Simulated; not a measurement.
**A vibration from a frozen displacement in In3Se**

Level of theory: DFT PBEsol+D3(BJ), scalar-relativistic, plane waves, PAW. Cutoff 420 eV, Γ-centred 10×10×10 k-points, Gaussian smearing of 0.15 eV. No spin polarisation. Energies are free energies at this smearing, counted from the undisturbed cell; pressure is positive in compression.

Reference structure (relaxed at this level; it needn't be the usual structure):

```
In Se
1.0
     4.58785    0.00000    0.00000
     0.00000    4.58785    0.00000
     0.00000    0.00000    4.58785
In Se
3 1
Direct
  0.00000 0.50000 0.50000
  0.50000 0.00000 0.50000
  0.50000 0.50000 0.00000
  0.00000 0.00000 0.00000
```

Every Se atom is moved by x along the Cartesian unit vector (0.707, -0.707, 0.000); the cell and all other atoms stay fixed. The cell's volume is 96.57 Å³; the moved atoms weigh 78.971 u together and the others 344.454 u. Some rows repeat others by symmetry and weren't run.

```csv
x (Å),ΔE (meV/cell),total force on the moved atoms along the move (eV/Å),pressure (GPa)
-0.5000,103.50,0.6060,1.5705
-0.4375,70.90,0.4446,1.1759
-0.3750,47.12,0.3220,0.8478
-0.3125,30.01,0.2300,0.5778
-0.2500,17.90,0.1611,0.3614
-0.1875,9.53,0.1088,0.1960
-0.1250,4.08,0.0673,0.0796
-0.0625,1.00,0.0321,0.0106
0.0000,0.00,0.0000,-0.0123
0.0625,1.00,-0.0321,0.0106
0.1250,4.08,-0.0673,0.0796
0.1875,9.53,-0.1088,0.1960
0.2500,17.90,-0.1611,0.3614
0.3125,30.01,-0.2300,0.5778
0.3750,47.12,-0.3220,0.8478
0.4375,70.90,-0.4446,1.1759
0.5000,103.50,-0.6060,1.5705
```

**Question.** What frequency belongs to this motion?

**Answer.** The force constant is k = −dF/dx = 0.514 eV/Å², from the parabola through x = -0.0625, 0 and 0.0625. In every cell the moved atoms swing against the rest, so the mass is μ = m₁m₂/(m₁ + m₂) = 64.242 u, and ν̃ = 521.5 cm⁻¹ × √(|k|/μ) = 47 cm⁻¹. The pattern needn't be a normal mode: ν̃² is then a weighted mean of the squared nonzero frequencies at the zone centre of this cell, so it lies between the lowest and the highest of them.

**Question.** How far does the harmonic law reach?

**Answer.** At x = -0.500 Å, kx²/2 = 64.21 meV against the computed 103.50 meV (+61.2 %): the well stiffens in this direction at large amplitude.

**Question.** The pressure changes with x². What does that say about the frequency under compression?

**Answer.** With E = k(V)x²/2, k ∝ V^(−2γ) and x scaling with the cell as V^(1/3), P − P0 = −∂E/∂V = (2γ − 2/3) ΔE/V. At x = 0.1250 Å, V(P − P0) = 96.57 × 0.09191 / 160.2 eV = 55.40 meV and ΔE = 4.08 meV, so γ = 1/3 + V(P − P0)/(2ΔE) = 7.13. This is the Grüneisen parameter of the motion under uniform scaling of the cell: shrinking the cell evenly by 1 % in volume raises the frequency by about 7.13 %. Values this far from the 1 to 3 of most solids mark a soft motion whose force constant is small beside what it shares with volume.

In a metal these slopes depend on the k mesh and the smearing.

Cost: 9 runs of about 3.4 core-minutes in all, on Intel Xeon 6975P-C (Granite Rapids) (shared hosts).